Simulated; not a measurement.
# NiS (R3m): one cell, many starting occupations (series 2), part 2 of 2

Task: map the metastable states of NiS (R3m) by varying the start. Cell and atoms stay fixed.

DFT PBE without U, plane waves, PAW. Earlier steps stand in the parts before.

### Step 5. Random orbitals: fully mixed, one electron more

Input file input.yaml:

```yaml
crystal:
  lattice:
    - [4.80354974, 2.77333074, 1.04780007]
    - [-4.80354974, 2.77333074, 1.04780007]
    - [0.0, -5.54666148, 1.04780007]
  atoms:
    - { symbol: Ni, position: [0.38771, 0.65096, 0.38771], spin: 1.0 }
    - { symbol: Ni, position: [0.38771, 0.38771, 0.65096], spin: 1.0 }
    - { symbol: Ni, position: [0.65096, 0.38771, 0.38771], spin: 1.0 }
    - { symbol: S, position: [0.11224, 0.77552, 0.11224] }
    - { symbol: S, position: [0.11224, 0.11224, 0.77552] }
    - { symbol: S, position: [0.77552, 0.11224, 0.11224] }
basis:
  ecutwfc: 420
  ecutrho_ratio: 4
kpoints:
  mp_grid: { grid: [6, 6, 6] }
hamiltonian:
  xc: pbe
  hubbard:
    sites:
      - { site: 0, l: d, u_eff: 0.0, starting_ns: [{ spin: up, occupation_matrix: s0up }, { spin: down, occupation_matrix: s0down }] }
      - { site: 1, l: d, u_eff: 0.0, starting_ns: [{ spin: up, occupation_matrix: s1up }, { spin: down, occupation_matrix: s1down }] }
      - { site: 2, l: d, u_eff: 0.0, starting_ns: [{ spin: up, occupation_matrix: s2up }, { spin: down, occupation_matrix: s2down }] }
    occupation_matrices:
      s0up:
        matrix:
          - [0.97, 0.0, 0.0, 0.0, 0.0]
          - [0.0, 0.97, 0.0, 0.0, 0.0]
          - [0.0, 0.0, 0.97, 0.0, 0.0]
          - [0.0, 0.0, 0.0, 0.97, 0.0]
          - [0.0, 0.0, 0.0, 0.0, 0.97]
      s0down:
        matrix:
          - [0.51888, 0.09153, 0.35305, -0.18306, -0.24191]
          - [0.09153, 0.95143, -0.07163, 0.03714, 0.04908]
          - [0.35305, -0.07163, 0.6937, 0.14327, 0.18932]
          - [-0.18306, 0.03714, 0.14327, 0.89571, -0.09816]
          - [-0.24191, 0.04908, 0.18932, -0.09816, 0.84028]
      s1up:
        matrix:
          - [0.97, 0.0, 0.0, 0.0, 0.0]
          - [0.0, 0.97, 0.0, 0.0, 0.0]
          - [0.0, 0.0, 0.97, 0.0, 0.0]
          - [0.0, 0.0, 0.0, 0.97, 0.0]
          - [0.0, 0.0, 0.0, 0.0, 0.97]
      s1down:
        matrix:
          - [0.4899, -0.02705, -0.44629, -0.142, 0.07438]
          - [-0.02705, 0.96848, -0.02514, -0.008, 0.00419]
          - [-0.44629, -0.02514, 0.55514, -0.132, 0.06914]
          - [-0.142, -0.008, -0.132, 0.928, 0.022]
          - [0.07438, 0.00419, 0.06914, 0.022, 0.95848]
      s2up:
        matrix:
          - [0.97, 0.0, 0.0, 0.0, 0.0]
          - [0.0, 0.97, 0.0, 0.0, 0.0]
          - [0.0, 0.0, 0.97, 0.0, 0.0]
          - [0.0, 0.0, 0.0, 0.97, 0.0]
          - [0.0, 0.0, 0.0, 0.0, 0.97]
      s2down:
        matrix:
          - [0.89513, -0.02407, 0.04546, -0.23263, -0.09359]
          - [-0.02407, 0.96226, 0.01461, -0.07477, -0.03008]
          - [0.04546, 0.01461, 0.9424, 0.14124, 0.05682]
          - [-0.23263, -0.07477, 0.14124, 0.24719, -0.29079]
          - [-0.09359, -0.03008, 0.05682, -0.29079, 0.85302]
    ns_hold: { iters: 12 }
scf:
  occupations: { method: gaussian, width: 0.05 }
  lower_state_search: "off"
  max_iter: 150
output:
  forces: true
  stress: true
  eigenvalues: true
  populations: true
  hubbard: { sites: [{ site: 0, l: d }, { site: 1, l: d }, { site: 2, l: d }] }
magnetization:
  spin_polarized: true
```

The typed matrices put 0.97 on the chosen orbitals and 0.02 on the others, and are held for 12 cycles.

Launch:

```console
> dft run input.yaml --threads 4 --pin off --max-ram 6144MiB --backend cpu --events-out ev --progress --plain --runs-dir out
```

Output (excerpt; [...] marks lines left out):

```text
Warning: crystal.symmetry: narrowed to the stabiliser of the occupation matrices — unitary ops 6 → 1; lowered by the specified shells (site 0, l: d), (site 1, l: d), (site 2, l: d); largest admitted image defect 4.4e-16, smallest excluded 5.3e-1 — at a splitting's scale: the group the [...]
Warning: RAYON_NUM_THREADS=4 ignored (pool sized by the plan → 4); use --threads N
Ni: projections on atomic orbitals take those of the free atom [Ne] 3s2 3p6 3d8 4s2, of charge +0.00 (hamiltonian.pseudopotentials.projection_atoms); the dataset's partial waves leave at most 1.6e-6 of an orbital's norm unspanned inside its sphere
S: projections on atomic orbitals take those of the free atom [Ne] 3s2 3p4, of charge +0.00 (hamiltonian.pseudopotentials.projection_atoms); the dataset's partial waves leave at most 1.6e-7 of an orbital's norm unspanned inside its sphere
[...]
Pseudopotentials: kind: paw
Pseudopotential: Ni, paw, valence charge 18, recommended cutoff 420 eV (normal), Ni.paw
Pseudopotential: S, paw, valence charge 6, recommended cutoff 420 eV (normal), S.paw
Functional definition: PBE
[...]
Crystal: 6 atoms, lattice volume = 83.752 Å³
[...]
WARN: the starting moments were not kept: the SCF closed with an absolute magnetisation of 7.1e-6 μB, where they sum to 3 μB in size (3 sites). That is at most 0.1 of that sum. Measured as dr2_m measures the in/out step, that magnetisation stands 3.8e-11 eV from none, at or under the [...]
  Ni1 d_3D: site group Cs (m)
  Ni1 d_3D up     Tr n = 4.3869  λ = 0.720 0.816 0.939 0.945 0.967  [xz 0.99 A''(1.00) | x2-y2 0.72 A'(1.00) | 2× xy 0.50 A'(0.50) | z2 0.67 A'(1.00)]
  Ni1 d_3D dn     Tr n = 4.3869  λ = 0.720 0.816 0.939 0.945 0.967  [xz 0.99 A''(1.00) | x2-y2 0.72 A'(1.00) | 2× xy 0.50 A'(0.50) | z2 0.67 A'(1.00)]
  specified occupation → Ni1 d_3D up: matrix, ‖Δ‖_F = 0.2964, Tr Δ = +0.4631, displaced = 0.2315, d_λ = 0.2964; orbital distance = 0.0000
  specified occupation → Ni1 d_3D dn: matrix, ‖Δ‖_F = 0.9234, Tr Δ = -0.4869, displaced = 0.6394, d_λ = 0.7176; orbital distance = 1.4136
  Ni2 d_3D: site group Cs (m)
  Ni2 d_3D up     Tr n = 4.3869  λ = 0.720 0.816 0.939 0.945 0.967  [yz 0.74 A''(1.00) | xy 0.54 A'(1.00) | 2× x2-y2 0.37 A'(0.50) | z2 0.67 A'(1.00)]
  Ni2 d_3D dn     Tr n = 4.3869  λ = 0.720 0.816 0.939 0.945 0.967  [yz 0.74 A''(1.00) | xy 0.54 A'(1.00) | 2× x2-y2 0.37 A'(0.50) | z2 0.67 A'(1.00)]
  specified occupation → Ni2 d_3D up: matrix, ‖Δ‖_F = 0.2964, Tr Δ = +0.4631, displaced = 0.2315, d_λ = 0.2964; orbital distance = 0.0000
  specified occupation → Ni2 d_3D dn: matrix, ‖Δ‖_F = 0.9417, Tr Δ = -0.4869, displaced = 0.6563, d_λ = 0.7176; orbital distance = 1.3997
  Tr n, λ and their labels are of the run-group-symmetrised matrices; stabiliser: 12 of 12 elements of G0×{1,Θ} (closed), max defect 5.5e-6 at τ = 4.2e-3
```

It took 2 min on 4 threads of Arm Neoverse V2, shared host; peak memory 0.97 GiB.

End state: no gap, pressure -0.8 GPa, no moment over 0.05 μB in any sphere, largest force component 0.05 eV/Å, 1 symmetry operation imposed. The program reports that the typed filling wasn't kept.

The shells' filling, with natural orbitals sorted by occupation:

```
         shell  channel  electrons  over 0.8  0.2 to 0.8  under 0.2
Ni 3d (atom 1)       up       4.39         4           1          0
Ni 3d (atom 1)     down       4.39         4           1          0
```

### Step 6. Random orbitals: drawn by pairs, first filling

input.yaml, as its differences from that of step 5:

```diff
@@ -6,5 +6,5 @@
   atoms:
-    - { symbol: Ni, position: [0.38771, 0.65096, 0.38771], spin: 1.0 }
-    - { symbol: Ni, position: [0.38771, 0.38771, 0.65096], spin: 1.0 }
-    - { symbol: Ni, position: [0.65096, 0.38771, 0.38771], spin: 1.0 }
+    - { symbol: Ni, position: [0.38771, 0.65096, 0.38771], spin: 2.0 }
+    - { symbol: Ni, position: [0.38771, 0.38771, 0.65096], spin: 2.0 }
+    - { symbol: Ni, position: [0.65096, 0.38771, 0.38771], spin: 2.0 }
     - { symbol: S, position: [0.11224, 0.77552, 0.11224] }
@@ -34,7 +34,7 @@
         matrix:
-          - [0.51888, 0.09153, 0.35305, -0.18306, -0.24191]
-          - [0.09153, 0.95143, -0.07163, 0.03714, 0.04908]
-          - [0.35305, -0.07163, 0.6937, 0.14327, 0.18932]
-          - [-0.18306, 0.03714, 0.14327, 0.89571, -0.09816]
-          - [-0.24191, 0.04908, 0.18932, -0.09816, 0.84028]
+          - [0.02, 0.0, 0.0, 0.0, 0.0]
+          - [0.0, 0.97, 0.0, 0.0, 0.0]
+          - [0.0, 0.0, 0.97, 0.0, 0.0]
+          - [0.0, 0.0, 0.0, 0.97, 0.0]
+          - [0.0, 0.0, 0.0, 0.0, 0.02]
       s1up:
@@ -48,7 +48,7 @@
         matrix:
-          - [0.4899, -0.02705, -0.44629, -0.142, 0.07438]
-          - [-0.02705, 0.96848, -0.02514, -0.008, 0.00419]
-          - [-0.44629, -0.02514, 0.55514, -0.132, 0.06914]
-          - [-0.142, -0.008, -0.132, 0.928, 0.022]
-          - [0.07438, 0.00419, 0.06914, 0.022, 0.95848]
+          - [0.02, 0.0, 0.0, 0.0, 0.0]
+          - [0.0, 0.97, 0.0, 0.0, 0.0]
+          - [0.0, 0.0, 0.97, 0.0, 0.0]
+          - [0.0, 0.0, 0.0, 0.02, 0.0]
+          - [0.0, 0.0, 0.0, 0.0, 0.97]
       s2up:
@@ -62,7 +62,7 @@
         matrix:
-          - [0.89513, -0.02407, 0.04546, -0.23263, -0.09359]
-          - [-0.02407, 0.96226, 0.01461, -0.07477, -0.03008]
-          - [0.04546, 0.01461, 0.9424, 0.14124, 0.05682]
-          - [-0.23263, -0.07477, 0.14124, 0.24719, -0.29079]
-          - [-0.09359, -0.03008, 0.05682, -0.29079, 0.85302]
+          - [0.495, 0.0, 0.475, 0.0, 0.0]
+          - [0.0, 0.02, 0.0, 0.0, 0.0]
+          - [0.475, 0.0, 0.495, 0.0, 0.0]
+          - [0.0, 0.0, 0.0, 0.97, 0.0]
+          - [0.0, 0.0, 0.0, 0.0, 0.97]
     ns_hold: { iters: 12 }
```

The typed matrices put 0.97 on the chosen orbitals and 0.02 on the others, and are held for 12 cycles.

Launch:

```console
> dft run input.yaml --threads 4 --pin off --max-ram 6144MiB --backend cpu --events-out ev --progress --plain --runs-dir out
```

Output (excerpt; [...] marks lines left out):

```text
Warning: crystal.symmetry: narrowed to the stabiliser of the occupation matrices — unitary ops 6 → 1; lowered by the specified shells (site 0, l: d), (site 1, l: d), (site 2, l: d); largest admitted image defect 4.4e-16, smallest excluded 7.1e-1 — at a splitting's scale: the group the [...]
Warning: RAYON_NUM_THREADS=4 ignored (pool sized by the plan → 4); use --threads N
Ni: projections on atomic orbitals take those of the free atom [Ne] 3s2 3p6 3d8 4s2, of charge +0.00 (hamiltonian.pseudopotentials.projection_atoms); the dataset's partial waves leave at most 1.6e-6 of an orbital's norm unspanned inside its sphere
S: projections on atomic orbitals take those of the free atom [Ne] 3s2 3p4, of charge +0.00 (hamiltonian.pseudopotentials.projection_atoms); the dataset's partial waves leave at most 1.6e-7 of an orbital's norm unspanned inside its sphere
[...]
[... 4 set-up lines as earlier in the session ...]
[...]
Crystal: 6 atoms, lattice volume = 83.752 Å³
[...]
WARN: the starting moments were not kept: the SCF closed with an absolute magnetisation of 5.9e-6 μB, where they sum to 6 μB in size (3 sites). That is at most 0.1 of that sum. Measured as dr2_m measures the in/out step, that magnetisation stands 4.6e-11 eV from none, at or under the [...]
  Ni1 d_3D: site group Cs (m)
  Ni1 d_3D up     Tr n = 4.3869  λ = 0.720 0.816 0.939 0.945 0.967  [xz 0.99 A''(1.00) | x2-y2 0.72 A'(1.00) | 2× xy 0.50 A'(0.50) | z2 0.67 A'(1.00)]
  Ni1 d_3D dn     Tr n = 4.3869  λ = 0.720 0.816 0.939 0.945 0.967  [xz 0.99 A''(1.00) | x2-y2 0.72 A'(1.00) | 2× xy 0.50 A'(0.50) | z2 0.67 A'(1.00)]
  specified occupation → Ni1 d_3D up: matrix, ‖Δ‖_F = 0.2964, Tr Δ = +0.4631, displaced = 0.2315, d_λ = 0.2964; orbital distance = 0.0000
  specified occupation → Ni1 d_3D dn: matrix, ‖Δ‖_F = 1.2661, Tr Δ = -1.4369, displaced = 1.0298, d_λ = 1.0608; orbital distance = 1.4440
  Ni2 d_3D: site group Cs (m)
  Ni2 d_3D up     Tr n = 4.3869  λ = 0.720 0.816 0.939 0.945 0.967  [yz 0.74 A''(1.00) | xy 0.54 A'(1.00) | 2× x2-y2 0.37 A'(0.50) | z2 0.67 A'(1.00)]
  Ni2 d_3D dn     Tr n = 4.3869  λ = 0.720 0.816 0.939 0.945 0.967  [yz 0.74 A''(1.00) | xy 0.54 A'(1.00) | 2× x2-y2 0.37 A'(0.50) | z2 0.67 A'(1.00)]
  specified occupation → Ni2 d_3D up: matrix, ‖Δ‖_F = 0.2964, Tr Δ = +0.4631, displaced = 0.2315, d_λ = 0.2964; orbital distance = 0.0000
  specified occupation → Ni2 d_3D dn: matrix, ‖Δ‖_F = 1.2256, Tr Δ = -1.4369, displaced = 0.9919, d_λ = 1.0608; orbital distance = 1.5336
  Tr n, λ and their labels are of the run-group-symmetrised matrices; stabiliser: 12 of 12 elements of G0×{1,Θ} (closed), max defect 3.4e-6 at τ = 4.2e-3
```

Wall time 2.8 min (4 threads of Arm Neoverse V2, shared host); peak memory 0.98 GiB.

End state: no gap, pressure -0.8 GPa, no moment over 0.05 μB in any sphere, largest force component 0.05 eV/Å, 1 symmetry operation imposed. The program reports that the typed filling wasn't kept.

The shells' filling, with natural orbitals sorted by occupation:

```
         shell  channel  electrons  over 0.8  0.2 to 0.8  under 0.2
Ni 3d (atom 1)       up       4.39         4           1          0
Ni 3d (atom 1)     down       4.39         4           1          0
```

### Step 7. Results

What follows sums up all 2 parts.

Energies count from the lowest free state and have the smearing extrapolated to zero.

| start | energy (meV/atom) | gap (eV) | pressure (GPa) | largest moment (μB) | SCF cycles | time |
| --- | --- | --- | --- | --- | --- | --- |
| from atoms, symmetry kept, no search (earlier series) | 0.0 | metal | -0.8 | 0.00 | 15 | 11 s |
| random orbitals: fully mixed, first filling | 0.0 | metal | -0.8 | 0.00 | 38 | 2.3 min |
| random orbitals: single harmonics, first filling | 0.0 | metal | -0.8 | 0.00 | 24 | 39 s |
| random orbitals: drawn by pairs, first filling | 0.0 | metal | -0.8 | 0.00 | 44 | 2.8 min |
| random orbitals: fully mixed, one electron more | 0.0 | metal | -0.8 | 0.00 | 38 | 2 min |
| random orbitals: single harmonics, second filling | 0.0 | metal | -0.8 | 0.00 | 24 | 36 s |

The 6 free runs end within about 1 meV/atom of each other. The lowest state found need not be the ground state, and the geometry wasn't relaxed for any of them.
